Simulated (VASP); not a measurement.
# BiSe: single point with PBE

Crystal: BiSe.

```
CELL_PARAMETERS angstrom
0.00000 2.99500 2.99500
2.99500 0.00000 2.99500
2.99500 2.99500 0.00000
ATOMIC_POSITIONS crystal
Bi 0.00000 0.00000 0.00000
Se 0.50000 0.50000 0.50000
```

Measurements of this composition are mostly on another form, of space group No. 164.

| Item | Value |
| --- | --- |
| Program | VASP 6.6.1 |
| Task | single point |
| Functional | PBE |
| Potentials or basis | VASP PAW PBE potentials, release 64 (Bi_d, Se) |
| Cutoff | 520 eV |
| k mesh | 8 × 8 × 8 |
| Occupations | gaussian, width 0.05 eV |
| Spin | no spin polarisation |
| Further INCAR settings | ALGO = Normal; EDIFF = 1.00e-06; NBANDS = 18 |

```
Pressure               : 5.9 GPa
Band gap on the k mesh : none (metal or under the smearing width)
```

Levels at points of the mesh, in eV from the Fermi level:
| k point | band 8 | band 9 | band 10 | band 11 | band 12 | band 13 |
| --- | --- | --- | --- | --- | --- | --- |
| (0.00, 0.00, 0.00) | -3.17 | -3.17 | -3.17 | 2.79 | 2.79 | 2.79 |
| (0.50, 0.00, 0.00) | -2.63 | -2.63 | -1.59 | -1.34 | -0.35 | -0.35 |
| (0.50, 0.50, 0.00) | -6.63 | -4.74 | -4.74 | 2.34 | 4.02 | 4.02 |

It took 23 s on 1 thread of Intel(R) Xeon(R) Platinum 8488C (Sapphire Rapids), with other jobs on the host, peak memory 0.18 GiB.

Caveat: spin-orbit coupling is left out, which moves the levels of the heavy elements.
